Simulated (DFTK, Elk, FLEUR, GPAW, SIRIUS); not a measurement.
# Equation of state of Al under LDA

The structure is cubic, space group Fm-3m (No. 225). The conventional cell has a = 4.050 Å, b = 4.050 Å, c = 4.050 Å, α = 90.00°, β = 90.00°, γ = 90.00°. Al (site symmetry m-3m) is surrounded by 12 Al at 2.86 Å.

The cell was scaled at fixed shape and fractions and run with SIRIUS, all-electron FP-LAPW, apw+lo standard; LDA, k mesh 11 × 11 × 11 on the cell of 1 atom, fermi-dirac occupations of 0.05 eV, no spin polarisation, no spin-orbit coupling. Energies are those that the program minimises, any entropy of the smearing included. For a metal such a mesh isn't converged to the digits shown.

```csv
V (Å³/atom),energy over the lowest row (meV/atom)
15.6066,0.60
15.9386,0.00
16.2707,2.92
16.6027,9.03
16.9348,17.99
17.2668,?
17.5989,43.05
```

Question: Fit the third-order Birch-Murnaghan form, give V0, B0 and B′, and predict the energy left open.

Answer: With y = (V0/V)^(2/3), E = E0 + (9 V0 B0/16) [(y - 1)³ B′ + (y - 1)² (6 - 4y)]. Least squares through the rows shown give V0 = 15.8261 Å³/atom, E0 = -0.23 meV, B0 = 85.35 GPa (1 eV/Å³ = 160.218 GPa) and B′ = 4.67, with a largest miss of 0.02 meV. At V = 17.2668 the form with these constants gives 29.40 meV; the run gave 29.40 meV an atom. Other set-ups at this level, from all their volumes (Å³/atom, GPa): DFTK, PseudoDojo SR LDA 0.4.1 stringent (LDA): V0 15.774, B0 85.17; Elk, all-electron APW+lo, large basis: V0 15.830, B0 85.21; FLEUR, all-electron, FLAPW: V0 15.817, B0 85.38; GPAW, the program's PAW data sets (release 1.2.1) made for this functional: V0 15.863, B0 85.72. Measured volume: 16.6 Å³/atom at 298.15 K (COD entry, doi:10.1063/1.1698520), so the fit lies -4.7 % from it. Measured modulus: 76.9 GPa (pmc:3831299, doi:10.1107/S0021889813023728), so the fit lies +11.0 % from it. The runs are for a static lattice.

LDA makes aluminium too compact and too stiff, its familiar overbinding. The local functional misses the gradient contributions that favour less uniform densities and larger volumes, and this matters even in a nearly free-electron sp metal. The two deviations are linked: with a positive B′ the same curve softens on expansion, so the high modulus largely reflects the smaller equilibrium volume rather than a separate error. Thermal and zero-point expansion probably account for part of the difference from the measured volume.

The other set-ups place V0 between 15.774 and 15.863 Å³/atom, a spread far smaller than the offset from experiment, so basis or core treatment is unlikely to be its main source. The omitted energy is reproduced closely, but it lies inside the sampled range and therefore tests interpolation, not extrapolation. Only one volume lies below the fitted minimum, so B′ is determined mostly by the expanded side and says less about behaviour under strong compression.

Wall-clock times, where recorded: LDA equation of state in GPAW, 36 s on one thread. Each time covers all that its run computed. The hosts were shared, so the times are rough.
